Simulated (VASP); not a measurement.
KNiF3 under changes of volume

One of the cells (13.056 Å³/atom); the others are scaled copies at fixed shape and fractional positions:

```xyz
5
Lattice="4.0265 0.0000 0.0000 0.0000 4.0265 0.0000 0.0000 0.0000 4.0265" Properties=species:S:1:pos:R:3 pbc="T T T"
Ni    2.0132    2.0132    2.0132
K     0.0000    0.0000    0.0000
F     2.0132    0.0000    2.0132
F     0.0000    2.0132    2.0132
F     2.0132    2.0132    0.0000
```

- Program: VASP 6.6.1
- Functional: PBE
- Potentials or basis: VASP PAW PBE potentials, release 64 (Ni, K_sv, F)
- Cutoff: 520 eV
- k mesh: 7 × 7 × 7
- Occupations: fermi-dirac, width 0.05 eV
- Spin: collinear spin, ferromagnetic start
- Starting moments: [1.0, 0.0, 0.0, 0.0, 0.0] μB

| volume (Å³/atom) | energy over the lowest point (meV/atom) | pressure (GPa) | gap on the mesh (eV) |
| --- | --- | --- | --- |
| 12.032 | 53.71 | 11.9 | 0.63 |
| 12.288 | 36.20 | 9.3 | 0.67 |
| 12.544 | 22.63 | 7.0 | 0.72 |
| 13.056 | 5.66 | 3.1 | 0.80 |
| 13.312 | ? | ? | ? |
| 13.568 | 0.00 | -0.1 | 0.85 |

**Question.** What does the run at 13.312 Å³/atom give?

**Answer.** Energy over the lowest point 1.54 meV/atom; pressure 1.4 GPa; gap on the mesh 0.83 eV.

Worked out: A Birch-Murnaghan fit of order 3 (a polynomial in V^(-2/3)) to the other rows has its minimum at 13.61 Å³/atom, just outside them, with B0 = V·E''(V) = 74 GPa and B' = 4.8. It gives 1.57 meV/atom at 13.312 Å³/atom, against the run's 1.54, and -dE/dV = 1.7 GPa, against 1.4. A parabola through the other rows of the gap, of slope 1.47 eV per unit of ln V there, gives 0.83 eV, against the run's 0.83.

Energies are extrapolated to zero smearing.

Caveats: an odd mesh through Γ misses points on the zone boundary, where band edges often lie; a cell with one magnetic atom can't hold antiferromagnetic order, which such compounds often take.

Time and hardware: 6 timed runs behind this (PBE equation of state; inputs of 5 atoms) took 91 s to 1.7 min of wall time each (median 1.7 min), on one MPI rank of AMD EPYC 7R43 (Zen 3). Launch command: `mpirun -np 1 vasp_std > vasp.out`. The hosts were shared with other jobs, which can slow a run.
